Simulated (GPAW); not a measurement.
Runs of GPAW 26.7.0 on GaP. Symmetry: P6_3mc, No. 186, hexagonal system. Conventional cell: a = 3.842 Å, b = 3.842 Å, c = 6.333 Å, α = 90.00°, β = 90.00°, γ = 120.00°. Around Ga (site symmetry 3m) lie 4 P at 2.36 to 2.37 Å. P (site symmetry 3m) is surrounded by 4 Ga at 2.36 to 2.37 Å. Measurements of this composition are mostly on another form, of space group No. 216.

```tsv
task	level	potentials or basis	spin	cell	band path	band points	spin axis theta (degrees)	spin axis phi (degrees)	soc after scf	gap on the mesh (eV)	pressure (GPa)	largest force (eV/Å)
band structure	revPBE	the program's PAW data sets (release 1.2.1) made for this functional, pw	SOC, no magnetisation	as given	GMKGALHA,LM,KH	60	54.7	45	second variation	(a)	(b)	0.02
relaxation of cell and atoms	RPBE+D3	the program's PAW data sets (release 1.2.1) made for this functional, pw	off	relaxed	-	-	-	-	-	1.40	0.0	0.02
band structure	C09-vdW	GPAW PAW data sets (gpaw-data 1.2.1), pw	SOC, no magnetisation	as given	GMKGALHA,LM,KH	80	0	0	second variation	1.34	-	0.02
relaxation of cell and atoms	TPSS	GPAW PAW data sets (gpaw-data 1.2.1), pw	off	relaxed to 10 GPa	-	-	-	-	-	1.52	10.0	-
relaxation of cell and atoms	revPBE	the program's PAW data sets (release 1.2.1) made for this functional, pw	off	relaxed to -2 GPa	-	-	-	-	-	1.20	-2.0	0.01
```

Alike in all rows: k mesh 6 × 6 × 3; cutoff (eV) 600; smearing fermi-dirac 0.05 eV.

Task: Fill in the values left out.

Result: (a) 1.45; (b) 6.1.

Caveats: the real-space grid changes only in steps as the cell moves (some runs); an odd mesh through Γ misses points on the zone boundary, where band edges often lie (some runs); spin-orbit coupling was added after a scalar SCF, so levels and gaps hold it while energy, forces, pressure and moments don't (some runs); this program's spin-orbit splittings come out too wide for heavy elements (some runs); the PAW data sets were made with another functional, which shifts forces and pressure a little (some runs).

A k mesh can miss the band edges, and rows without SOC leave out spin-orbit coupling on Ga.

Runs at the PBE level aren't shown here.

Wall time of the runs with 4 atoms in the input: revPBE band structure, 25 s; C09-vdW band structure, 32 s; RPBE+D3 cell relaxation, 47 s; revPBE cell relaxation, 60 s; TPSS cell relaxation, 3.2 min. They ran on one thread of AMD EPYC 9R45 (Zen 5) or Intel Xeon Platinum 8488C (Sapphire Rapids). This isn't a like-for-like benchmark. The hosts were shared, so the times are rough.
